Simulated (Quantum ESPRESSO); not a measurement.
# MgSe (Fm-3m) in Quantum ESPRESSO: reference runs

Aim: a first look at MgSe with PBE, on the cell as given and on a disturbed one.

All numbers are computed with Quantum ESPRESSO 7.5; they aren't measurements. Logs are shortened: lines on timing, memory, paths and dates and some standing lists are left out, and cuts for length are marked.

### Step 1. The crystal as given

The structure is cubic, space group Fm-3m (No. 225). Conventional cell: a = 5.451 Å, b = 5.451 Å, c = 5.451 Å, α = 90.00°, β = 90.00°, γ = 90.00°. Se (site symmetry m-3m) is surrounded by 6 Mg at 2.73 Å. Mg (site symmetry m-3m) has 6 Se at 2.73 Å as nearest neighbours.

### Step 2. Single point, PBE

pw.in reads:

```
&CONTROL
  calculation = 'scf'
  prefix = 'pwscf'
  outdir = './tmp'
  pseudo_dir = './pseudo'
  tprnfor = .true.
  tstress = .true.
  disk_io = 'low'
/
&SYSTEM
  ibrav = 0
  nat = 2
  ntyp = 2
  ecutwfc = 55
  ecutrho = 440
  nbnd = 9
  occupations = 'smearing'
  smearing = 'fd'
  degauss = 0.00367493
/
&ELECTRONS
  conv_thr = 4d-10
  electron_maxstep = 120
  mixing_beta = 0.5
/
ATOMIC_SPECIES
Se    78.9710 Se_pbe_v1.uspp.F.UPF
Mg    24.3050 Mg.pbe-n-kjpaw_psl.0.3.0.UPF
CELL_PARAMETERS angstrom
   0.0000000000    2.7255000000    2.7255000000
   2.7255000000    0.0000000000    2.7255000000
   2.7255000000    2.7255000000    0.0000000000
ATOMIC_POSITIONS crystal
Se     0.5000000000    0.5000000000    0.5000000000
Mg     0.0000000000    0.0000000000    0.0000000000
K_POINTS automatic
8 8 8 0 0 0
```

pp_density.in reads:

```
&INPUTPP
  prefix = 'pwscf'
  outdir = './tmp'
  filplot = 'density.dat'
  plot_num = 0
/
&PLOT
  nfile = 1
  filepp(1) = 'density.dat'
  iflag = 3
  output_format = 6
  fileout = 'density.cube'
/
```

pp_potential.in reads:

```
&INPUTPP
  prefix = 'pwscf'
  outdir = './tmp'
  filplot = 'potential.dat'
  plot_num = 11
/
&PLOT
  nfile = 1
  filepp(1) = 'potential.dat'
  iflag = 3
  output_format = 6
  fileout = 'potential.cube'
/
```

Potentials or basis: SSSP 1.3 efficiency PBE.

The run is started by

```console
> OMP_NUM_THREADS=1 pw.x -in pw.in > pw.out
> OMP_NUM_THREADS=1 pp.x -in pp_density.in > pp_density.out
> OMP_NUM_THREADS=1 pp.x -in pp_potential.in > pp_potential.out
```

pw.out:

```text
This program is part of the open-source Quantum ESPRESSO suite
     for quantum simulation of materials; please cite
         "P. Giannozzi et al., J. Phys.:Condens. Matter 21 395502 (2009);
         "P. Giannozzi et al., J. Phys.:Condens. Matter 29 465901 (2017);
         "P. Giannozzi et al., J. Chem. Phys. 152 154105 (2020);
     in publications or presentations arising from this work. More details at

     file Mg.pbe-n-kjpaw_psl.0.3.0.UPF: wavefunction(s)  3S renormalized
     Message from routine setup:
     using ibrav=0 with symmetry is DISCOURAGED, use correct ibrav instead

     G-vector sticks info
     --------------------
     sticks:   dense  smooth     PW     G-vecs:    dense   smooth      PW
     Sum        1615     805    253                42615    15065    2637

     Using Slab Decomposition

     bravais-lattice index     =            0
     lattice parameter (alat)  =       7.2838  a.u.
     unit-cell volume          =     273.2531 (a.u.)^3
     number of atoms/cell      =            2
     number of atomic types    =            2
     number of electrons       =         8.00
     number of Kohn-Sham states=            9
     kinetic-energy cutoff     =      55.0000  Ry
     charge density cutoff     =     440.0000  Ry
     scf convergence threshold =      4.0E-10
     mixing beta               =       0.5000
     number of iterations used =            8  plain     mixing
     Exchange-correlation= SLA  PW   PBX  PBC
                           (   1   4   3   4   0   0   0)

     celldm(1)=   7.283834  celldm(2)=   0.000000  celldm(3)=   0.000000
     celldm(4)=   0.000000  celldm(5)=   0.000000  celldm(6)=   0.000000

     crystal axes: (cart. coord. in units of alat)
               a(1) = (   0.000000   0.707107   0.707107 )
               a(2) = (   0.707107   0.000000   0.707107 )
               a(3) = (   0.707107   0.707107   0.000000 )

     reciprocal axes: (cart. coord. in units 2 pi/alat)
               b(1) = ( -0.707107  0.707107  0.707107 )
               b(2) = (  0.707107 -0.707107  0.707107 )
               b(3) = (  0.707107  0.707107 -0.707107 )

     PseudoPot. # 1 for Se read from file:
     Se_pbe_v1.uspp.F.UPF
     Pseudo is Ultrasoft + core correction, Zval =  6.0
     Generated by new atomic code, or converted to UPF format
     Using radial grid of  877 points,  6 beta functions with:
                l(1) =   0
                l(2) =   0
                l(3) =   1
                l(4) =   1
                l(5) =   2
                l(6) =   2
     Q(r) pseudized with  8 coefficients,  rinner =    1.300   1.300   1.300
                                                       1.300   1.300

     PseudoPot. # 2 for Mg read from file:
     Mg.pbe-n-kjpaw_psl.0.3.0.UPF
     Pseudo is Projector augmented-wave + core cor, Zval =  2.0
     Generated using "atomic" code by A. Dal Corso  v.5.0.99 svn rev. 10869
     Shape of augmentation charge: PSQ
     Using radial grid of 1129 points,  4 beta functions with:
                l(1) =   0
                l(2) =   0
                l(3) =   1
                l(4) =   1
     Q(r) pseudized with 0 coefficients

     atomic species   valence    mass     pseudopotential
     Se                6.00    78.97100     Se( 1.00)
     Mg                2.00    24.30500     Mg( 1.00)

     48 Sym. Ops., with inversion, found

   Cartesian axes

     site n.     atom                  positions (alat units)
         1        Se     tau(   1) = (   0.7071068   0.7071068   0.7071068  )
         2        Mg     tau(   2) = (   0.0000000   0.0000000   0.0000000  )

     number of k points=    29  Fermi-Dirac smearing, width (Ry)=  0.0037
                       cart. coord. in units 2pi/alat
        k(    1) = (   0.0000000   0.0000000   0.0000000), wk =   0.0039062
        k(    2) = (   0.0883883   0.0883883  -0.0883883), wk =   0.0312500
        k(    3) = (   0.1767767   0.1767767  -0.1767767), wk =   0.0312500
        k(    4) = (   0.2651650   0.2651650  -0.2651650), wk =   0.0312500
        k(    5) = (  -0.3535534  -0.3535534   0.3535534), wk =   0.0156250
        k(    6) = (   0.1767767   0.0000000   0.0000000), wk =   0.0234375
[... 21 lines left out ...]
        k(   28) = (  -0.7071068   0.1767767  -0.0000000), wk =   0.0468750
        k(   29) = (  -0.7071068   0.3535534   0.0000000), wk =   0.0234375

     Dense  grid:    42615 G-vectors     FFT dimensions: (  50,  50,  50)

     Smooth grid:    15065 G-vectors     FFT dimensions: (  36,  36,  36)

     Initial potential from superposition of free atoms

     starting charge       7.9990, renormalised to       8.0000
     Starting wfcs are    8 randomized atomic wfcs +    1 random wfcs

     Self-consistent Calculation

     iteration #  1     ecut=    55.00 Ry     beta= 0.50
     Davidson diagonalization with overlap
     ethr =  1.00E-02,  avg # of iterations =  6.0

     Threshold (ethr) on eigenvalues was too large:
     Diagonalizing with lowered threshold

     Davidson diagonalization with overlap
     ethr =  8.15E-04,  avg # of iterations =  1.3

     total energy              =     -77.39094507 Ry
     estimated scf accuracy    <       0.06497864 Ry

     iteration #  2     ecut=    55.00 Ry     beta= 0.50
     Davidson diagonalization with overlap
     ethr =  8.12E-04,  avg # of iterations =  1.4

     total energy              =     -77.40069970 Ry
     estimated scf accuracy    <       0.00307181 Ry

     iteration #  3     ecut=    55.00 Ry     beta= 0.50
     Davidson diagonalization with overlap
     ethr =  3.84E-05,  avg # of iterations =  2.9

     total energy              =     -77.40097355 Ry
     estimated scf accuracy    <       0.00057843 Ry

     iteration #  4     ecut=    55.00 Ry     beta= 0.50
     Davidson diagonalization with overlap
     ethr =  7.23E-06,  avg # of iterations =  4.1

     total energy              =     -77.40116217 Ry
     estimated scf accuracy    <       0.00000397 Ry

     iteration #  5     ecut=    55.00 Ry     beta= 0.50
     Davidson diagonalization with overlap
     ethr =  4.97E-08,  avg # of iterations =  6.2

     total energy              =     -77.40119276 Ry
     estimated scf accuracy    <       0.00000031 Ry

     iteration #  6     ecut=    55.00 Ry     beta= 0.50
     Davidson diagonalization with overlap
     ethr =  3.82E-09,  avg # of iterations =  4.3

     total energy              =     -77.40119292 Ry
     estimated scf accuracy    <          7.7E-09 Ry

     iteration #  7     ecut=    55.00 Ry     beta= 0.50
     Davidson diagonalization with overlap
     ethr =  9.57E-11,  avg # of iterations =  4.6

     total energy              =     -77.40119294 Ry
     estimated scf accuracy    <          8.6E-10 Ry

     iteration #  8     ecut=    55.00 Ry     beta= 0.50
     Davidson diagonalization with overlap
     ethr =  1.08E-11,  avg # of iterations =  3.7

     End of self-consistent calculation

          k = 0.0000 0.0000 0.0000 (  1893 PWs)   bands (ev):

    -7.7588   5.1951   5.1951   5.1951   7.7867  12.6241  12.6241  15.1964
    16.1720

          k = 0.0884 0.0884-0.0884 (  1880 PWs)   bands (ev):

    -7.6252   3.9751   5.0945   5.0945   8.7529  12.3060  12.8477  12.8478
    14.1721

          k = 0.1768 0.1768-0.1768 (  1889 PWs)   bands (ev):

    -7.2674   2.1770   4.8768   4.8768   9.3175  12.2700  12.2700  12.9646
    14.7963

          k = 0.2652 0.2652-0.2652 (  1886 PWs)   bands (ev):

    -6.8394   0.7818   4.6868   4.6868   9.1339  11.5488  11.5488  13.8748
    15.5209

          k =-0.3536-0.3536 0.3536 (  1892 PWs)   bands (ev):

    -6.6318   0.2394   4.6146   4.6146   9.0212  11.2925  11.2925  13.8001
    16.6473

          k = 0.1768 0.0000 0.0000 (  1884 PWs)   bands (ev):

    -7.5814   4.0084   4.8416   4.8416   9.1601  11.6347  12.7808  13.3068
    13.3068

          k = 0.2652 0.0884-0.0884 (  1894 PWs)   bands (ev):

    -7.2991   2.6651   4.5431   4.6079   9.8664  11.4593  11.7237  13.3815
    14.3832

          k = 0.3536 0.1768-0.1768 (  1887 PWs)   bands (ev):

    -6.8890   1.2634   4.2449   4.3673   9.7269  10.9869  12.5324  12.9267
    15.4243

          k =-0.2652-0.4419 0.4419 (  1880 PWs)   bands (ev):

    -6.5918   0.4718   3.9102   4.3866   9.6418  10.7037  11.8922  14.7016
    15.5799

          k =-0.1768-0.3536 0.3536 (  1881 PWs)   bands (ev):

    -6.6605   0.6441   3.7711   4.5899   9.8357  10.8526  11.6913  14.5085
    16.0273

          k =-0.0884-0.2652 0.2652 (  1888 PWs)   bands (ev):

    -7.0299   1.6771   3.9176   4.8881  10.1070  11.5246  11.9874  12.8083
    14.4400

          k = 0.0000-0.1768 0.1768 (  1895 PWs)   bands (ev):

    -7.4167   3.0333   4.4287   5.1133   9.6881  11.9345  12.5703  12.7773
    13.2347

          k = 0.3536 0.0000 0.0000 (  1876 PWs)   bands (ev):

    -7.1126   2.4532   4.1538   4.1538   9.2466  10.3156  12.6244  14.8052
    14.8052

          k = 0.4419 0.0884-0.0884 (  1894 PWs)   bands (ev):

    -6.7823   1.6312   3.6325   3.9189   8.7297  10.4019  13.1175  14.3602
    16.1108

          k =-0.1768-0.5303 0.5303 (  1881 PWs)   bands (ev):

    -6.4857   1.0190   2.8853   3.9258   8.7204  11.4984  13.3320  13.4331
    16.7407

          k =-0.0884-0.4419 0.4419 (  1876 PWs)   bands (ev):

    -6.4424   0.9769   2.4431   4.1724   9.1527  12.0943  12.7486  14.1634
    15.9807

          k = 0.0000-0.3536 0.3536 (  1883 PWs)   bands (ev):

    -6.6886   1.3147   2.7682   4.5658   9.9995  12.0118  12.2791  12.7696
    15.0592

          k = 0.5303-0.0000 0.0000 (  1872 PWs)   bands (ev):

    -6.5668   1.3440   3.6070   3.6070   7.6250   9.4548  15.1922  16.4021
    16.4021

          k =-0.0884-0.6187 0.6187 (  1875 PWs)   bands (ev):

    -6.3643   1.1137   2.9121   3.5476   7.6292   9.8630  15.4559  15.4687
    17.1191

          k = 0.0000-0.5303 0.5303 (  1878 PWs)   bands (ev):

    -6.3121   1.4175   1.8535   3.7587   8.2316  11.4821  14.1358  15.0533
    15.6237

          k =-0.7071 0.0000 0.0000 (  1868 PWs)   bands (ev):

    -6.3088   0.9278   3.4077   3.4077   6.9900   9.1619  16.9408  17.3605
    17.3605

          k = 0.3536 0.1768 0.0000 (  1895 PWs)   bands (ev):

    -6.9891   1.9232   3.6542   4.4938  10.0567  11.2364  11.4899  13.6212
    14.7453

          k =-0.2652-0.4419 0.6187 (  1884 PWs)   bands (ev):

    -6.6301   1.1230   3.1092   4.1565   9.9546  10.9074  12.4360  13.5161
    16.0991

          k =-0.1768-0.3536 0.5303 (  1868 PWs)   bands (ev):

    -6.4618   0.7591   2.9671   3.9800   9.9327  10.6177  12.9578  14.2779
    16.2784

          k =-0.1768-0.5303 0.7071 (  1876 PWs)   bands (ev):

    -6.5091   1.3087   3.0553   3.4892   8.6226  10.5252  13.0930  15.3390
    16.5666

          k =-0.0884-0.4419 0.6187 (  1872 PWs)   bands (ev):

    -6.3366   1.3119   2.2534   3.3245   9.0795  11.6599  12.6989  14.4982
    16.6808

          k = 0.0000-0.3536 0.5303 (  1883 PWs)   bands (ev):

    -6.3921   1.3417   2.1084   3.6489   9.6518  11.5780  12.8981  13.8911
    16.4729

          k =-0.7071 0.1768-0.0000 (  1872 PWs)   bands (ev):

    -6.2912   1.1740   2.8395   2.9705   8.1082  10.2690  14.3963  15.5813
    17.5944

          k =-0.7071 0.3536 0.0000 (  1888 PWs)   bands (ev):

    -6.2734   1.8742   1.8742   2.6384   9.7300  12.1718  12.7761  12.7761
    18.3022

     the Fermi energy is     6.1174 ev

!    total energy              =     -77.40119294 Ry
     estimated scf accuracy    <          2.6E-11 Ry
     smearing contrib. (-TS)   =      -0.00000000 Ry
     internal energy E=F+TS    =     -77.40119294 Ry

     The total energy is F=E-TS. E is the sum of the following terms:
     one-electron contribution =       3.27589141 Ry
     hartree contribution      =       2.40391529 Ry
     xc contribution           =     -31.46671828 Ry
     ewald contribution        =     -20.34270123 Ry
     one-center paw contrib.   =     -31.27158013 Ry

     convergence has been achieved in   8 iterations

     Forces acting on atoms (cartesian axes, Ry/au):

     atom    1 type  1   force =     0.00000000    0.00000000   -0.00000000
     atom    2 type  2   force =     0.00000000    0.00000000   -0.00000000

     Total force =     0.000000     Total SCF correction =     0.000000

     Computing stress (Cartesian axis) and pressure

          total   stress  (Ry/bohr**3)                   (kbar)     P=       18.49
   0.00012569   0.00000000  -0.00000000           18.49        0.00       -0.00
  -0.00000000   0.00012569  -0.00000000           -0.00       18.49       -0.00
   0.00000000  -0.00000000   0.00012569            0.00       -0.00       18.49

=------------------------------------------------------------------------------=
   JOB DONE.
=------------------------------------------------------------------------------=
```

It took 13 s on 1 thread of Arm Neoverse V2, shared host; peak memory 0.2 GiB.

What came out:

* Free energy: -1053.0969 eV
* Pressure: 1.8 GPa
* Band gap on the k mesh: 1.79 eV, indirect (least direct gap 2.59 eV)

[end of part 1 of 2]
